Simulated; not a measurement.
**Polymorphs and borrowed structures of Tl₂TeCl₆**

Tl₂TeCl₆ was placed in 7 structures, taken from a database of computed structures, borrowed from other compounds or built from prototypes, and relaxed with PBEsol and then r2SCAN+rVV10 in a plane-wave code, symmetry kept. Energies are static, from a final single point; gaps are the least over its mesh and special points. Computed values for non-magnetic cells; some structures come from databases, others from prototypes and may be hypothetical.

```
                        start  ends in  volume (Å³/atom)  energy, r2SCAN+rVV10 (meV/atom)  gap, r2SCAN+rVV10 (eV)  shaken (PBEsol)
       Ba2SrI6 type (No. 189)    P-62m             25.38                              179                    1.49       not tested
        K2ReF6 type (No. 164)    P-3m1             27.57                                9                    2.37       not tested
        K2TiF6 type (No. 164)    P-3m1             27.57                                9                    2.37       not tested
       Li2ZrF6 type (No. 162)    P-31m             32.35                               83                    1.60       not tested
database cell Fm-3m (9 atoms)    Fm-3m             27.79                                0                    2.59       not tested
       Ba2ZnF6 type (No. 139)   I4/mmm             29.73                              164                   metal       not tested
         V2CdO6 type (No. 12)     C2/m             28.75                              195                   metal       not tested
```
Energies count from the lowest cell; the last column tells what a randomly displaced small cell does when relaxed without symmetry, which tests only the distortions that fit it.

Of the symmetric cells the lowest is the one started from database cell Fm-3m (9 atoms), which ends in Fm-3m (No. 225), 9 meV an atom below the next (K2TiF6 type (No. 164)). Other structures, not tried here, could lie lower.

The start from K2ReF6 type (No. 164) relaxes into the same structure as K2TiF6 type (No. 164).

The cells in order of energy (the first three):
- database cell Fm-3m (9 atoms): Fm-3m, 27.79 Å³ an atom. Tl is surrounded by 12 Cl at 3.54 Å; Te is surrounded by 6 Cl at 2.54 Å; Cl is surrounded by 1 Te at 2.54 Å and 4 Tl at 3.54 Å.
- K2TiF6 type (No. 164): P-3m1, 27.57 Å³ an atom. Tl is surrounded by 12 Cl at 3.35–3.59 Å; Te is surrounded by 6 Cl at 2.54 Å; Cl is surrounded by 1 Te at 2.54 Å and 4 Tl at 3.35–3.59 Å.
- Li2ZrF6 type (No. 162): P-31m, 32.35 Å³ an atom. Tl has 6 Cl at 3.13 Å; Te has 6 Cl at 2.55 Å; Cl has 1 Te at 2.55 Å and 2 Tl at 3.13 Å.

The lowest symmetric cell:
```
CELL_PARAMETERS angstrom
0.00000 5.00078 5.00078
5.00078 0.00000 5.00078
5.00078 5.00078 0.00000
ATOMIC_POSITIONS crystal
Tl 0.25000 0.25000 0.25000
Tl 0.75000 0.75000 0.75000
Te 0.00000 0.00000 0.00000
Cl 0.74627 0.25373 0.74627
Cl 0.25373 0.25373 0.74627
Cl 0.74627 0.74627 0.25373
Cl 0.25373 0.74627 0.25373
Cl 0.25373 0.74627 0.74627
Cl 0.74627 0.25373 0.25373
```

Spin-orbit coupling is left out; in compounds of Pb, Bi, Tl or Hg it can lower a gap by up to about 1 eV, split its edges or invert the bands.

Wall times with 9 atoms in the input: r2SCAN+rVV10 single point (7 runs), 16 to 67 s each; PBEsol relaxation (7 runs), 11 s to 5.4 min each; r2SCAN+rVV10 relaxation (7 runs), 37 s to 4.2 min each. They ran on 4 threads of various Arm Neoverse processors. Launch command: `dft run input.yaml --threads 4 --pin off --max-ram 4608MiB --backend cpu --events-out ev --progress --plain --runs-dir out`. This isn't a like-for-like benchmark. The hosts were shared, so the times are rough. The program was a development build.
